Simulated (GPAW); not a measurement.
Runs of GPAW 26.7.0 on CSO. The structure is monoclinic, space group Cm (No. 8). Conventional cell: a = 5.201 Å, b = 7.256 Å, c = 4.245 Å, α = 90.00°, β = 102.67°, γ = 90.00°. Around S (site symmetry m) lie 1 C at 1.56 Å. O (site symmetry m) has 1 C at 1.18 Å as nearest neighbours. C (site symmetry m) has 1 O at 1.18 Å as nearest neighbours. The cell comes from a database or a generator and needn't be the stable form of this composition.

| task | level | potentials or basis | k mesh | cutoff (eV) | smearing | maxiter | band path | band points | convergence | response ecut | gap on the mesh (eV) | pressure (GPa) | largest force (eV/Å) |
| --- | --- | --- | --- | --- | --- | --- | --- | --- | --- | --- | --- | --- | --- |
| band structure | PBEsol | PAW data sets generated in the run's folder for this functional, pw | 4 × 4 × 4 | 800 | fermi-dirac 0.05 eV | 150 | GYFHZIF1,H1Y1XGN,MG | 60 | - | - | 4.93 | -0.5 | 0.89 |
| single point | PBEsol | PAW data sets generated in the run's folder for this functional, pw | 7 × 7 × 7 | 800 | fermi-dirac 0.05 eV | 150 | - | - | - | - | 4.91 | -0.5 | 0.89 |
| single point | LDA | the program's PAW data sets (release 1.2.1) made for this functional, pw | 5 × 5 × 5 | 600 | fermi-dirac 0.05 eV | 120 | - | - | default | - | 4.83 | (a) | (b) |
| dielectric tensor | LDA | the program's PAW data sets (release 1.2.1) made for this functional, pw | 5 × 5 × 5 | 600 | fermi-dirac 0.001 eV | 150 | - | - | - | 80 eV | 4.83 | - | - |
| band structure | LDA | the program's PAW data sets (release 1.2.1) made for this functional, pw | 4 × 4 × 4 | 800 | fermi-dirac 0.05 eV | 150 | GYFHZIF1,H1Y1XGN,MG | 60 | - | - | 4.84 | -2.1 | 1.22 |

Alike in all rows: no spin polarisation; cell as given.

Question: Estimate the missing entries.

Answer: (a) -3.3; (b) 1.20.

Caveats: an odd mesh through Γ misses points on the zone boundary, where band edges often lie (some runs); the cutoff is short for stress and forces, so pressures can be off by a GPa or more (some runs); the long-wavelength limit can be off by a per cent or two (some runs); forces of over 1 eV/Å show positions far from the minimum, so gaps and moduli don't describe the material at rest (some runs).

Timing: 5 timed runs behind this (inputs of 3 atoms) took 32 s to 25 min of wall time each (median 83 s), on one thread of various Arm Neoverse processors. Of these: LDA single point, 32 s; LDA band structure, 80 s; PBEsol band structure, 83 s; PBEsol single point, 3.6 min. The times give a sense of scale, and aren't a controlled comparison. The hosts were shared, so the times are rough.
